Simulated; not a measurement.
# Li interstitial in MoS₂

The calculation used DFT PBE+D3(BJ), scalar-relativistic, plane waves, PAW. (420 eV cutoff, 3×3×2 k-mesh, shifted by half a step, Gaussian smearing of 0.01 eV, collinear spin in charge 0 alone)

Host crystal, relaxed:

```
Mo S
1.0
     3.14932    0.00000    0.00000
    -1.57466    2.72739    0.00000
     0.00000    0.00000   12.09364
Mo S
2 4
Direct
  0.66667 0.33333 0.24981
  0.33333 0.66667 0.75019
  0.33333 0.66667 0.37930
  0.66667 0.33333 0.87967
  0.33333 0.66667 0.12033
  0.66667 0.33333 0.62070
```

Supercell of 24 atoms, rows in host cell vectors: 0 -2 0; -2 0 0; 0 0 -1. Atoms relax at the host's cell, keeping the symmetry that the supercell leaves at the site. The cell is small, so energies carry finite-size errors of tenths of an eV. The host's Kohn–Sham gap is 0.77 eV. Atoms are taken from and returned to the elements' standard states. Charged cells are corrected for image charges with the computed static dielectric tensor (mean 12.9) and aligned with the host's potential at far atoms (alignment terms reach 0.06 eV; the program doubts the alignment in some charges, where it is up to 0.06 eV). No band-filling term is added, and the Fermi level counts from the host's valence band top.

Defect: Li interstitial set at (0.000, 0.000, 0.500) of the host cell. Before relaxation its nearest neighbours are 6 S at 2.33 Å.

| charge | E_f at the valence band top (eV) | over the neutral state (eV) | moment (μB) | largest move (Å) | atoms near the site |
| --- | --- | --- | --- | --- | --- |
| +1 | -1.70 | -0.93 | 0.00 | 0.09 | 6 S at 2.40 Å |
| 0 | -0.77 | 0.00 | 0.33 | 0.08 | 6 S at 2.39 Å |

Among the charges computed the stable one is +1 at the valence band top and stays so across the gap. In charge 0 the extra carrier would gain by moving to a band edge of the host, so it isn't bound in the gap. In charge 0 the cell has partly filled bands: a level of the defect may be part filled, the carrier may sit in the host's bands, or levels may cross between the k points, so transitions that involve it are doubtful. Other sites of the defect weren't tried. Fractional moments come from partly filled bands of the small cell.

Wall time of the runs, where recorded: PBE+D3(BJ) single point (24 atoms), 2.7 s on 4 threads of AMD EPYC 7B13 (Zen 3); PBE+D3(BJ) relaxation (2 runs, 25 atoms), 34 to 95 s each on 4 threads of Intel Xeon at 2.5 GHz (Skylake/Cascade Lake). Launch command: `dft run input.yaml --threads 4 --pin off --max-ram 10240MiB --backend cpu --events-out ev --progress --plain --runs-dir out`. This isn't a like-for-like benchmark. The machines were shared, so the times are rough. The program was a development build.
